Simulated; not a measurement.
Computed with an electronic-structure code, DFT PBE, scalar-relativistic, plane waves, PAW. All cells share a 420 eV cutoff and Γ-centred k meshes spaced at most about 0.3 Å⁻¹ (2π included). No spin polarisation.

Temperature and zero-point effects are left out.

Two relaxed structures of CaHCl:

1.

Space group C2/m (No. 12). a = 9.636 Å, b = 3.938 Å, c = 6.868 Å, α = 90.00°, β = 106.73°, γ = 90.00°
```json
{"atom": "Ca", "site": "4i", "symmetry": "m", "x": "0.7966", "y": "0.0000", "z": "0.2315"}
{"atom": "H", "site": "4i", "symmetry": "m", "x": "0.8302", "y": "0.5000", "z": "0.0983"}
{"atom": "Cl", "site": "4i", "symmetry": "m", "x": "0.6072", "y": "0.5000", "z": "0.3323"}
```

2.

Space group P4/nmm:1 (No. 129). a = 3.743 Å, b = 3.743 Å, c = 7.747 Å, α = 90.00°, β = 90.00°, γ = 90.00°
```json
{"atom": "Ca", "site": "2c", "symmetry": "4mm", "x": "0.0000", "y": "0.5000", "z": "0.8276"}
{"atom": "H", "site": "2a", "symmetry": "-4m2", "x": "0.5000", "y": "0.5000", "z": "0.0000"}
{"atom": "Cl", "site": "2c", "symmetry": "4mm", "x": "0.5000", "y": "0.0000", "z": "0.6769"}
```

Task: Which form is favoured at zero pressure, and by what margin per atom?

Result: Cell 2 is lower, by 61 meV/atom. Cell 1 has space group C2/m (No. 12), 20.8 Å³/atom and a gap of 4.13 eV on its mesh; cell 2 has space group P4/nmm (No. 129), 18.1 Å³/atom and a gap of 3.91 eV. Counting Cl or H atoms around Ca (for each partner element, those within 1.25 times its shortest distance or 1.15 times the sum of covalent radii, where it is the nearest in units of that sum or under 1.3), cell 1 has Ca 7 and cell 2 has Ca 8. In cell 1, around Ca lie 3 H at 2.23–2.24 Å and 4 Cl at 2.87–2.90 Å; around H lie 3 Ca at 2.23–2.24 Å, 2 H at 2.62 Å and 1 Cl at 3.03 Å; around Cl lie 4 Ca at 2.87–2.90 Å and 1 H at 3.03 Å. In cell 2, Ca has 4 H at 2.30 Å and 4 Cl at 2.89 Å; around H lie 4 Ca at 2.30 Å, 4 H at 2.65 Å and 4 Cl at 3.13 Å; Cl has 4 Ca at 2.89 Å and 4 H at 3.13 Å. Origin: cell 1, invented; cell 2, reached from a cell as deposited in COD, among other starts.

Weakly bound directions are ill-defined at this level, which has no dispersion term (P4/nmm), and this can change margins and order among such cells. Kohn–Sham gaps at this level usually fall short of measured ones. With hydrogen, zero-point motion can shift such differences by 10 meV/atom or more. Cells relaxed within their symmetry can be saddle points.
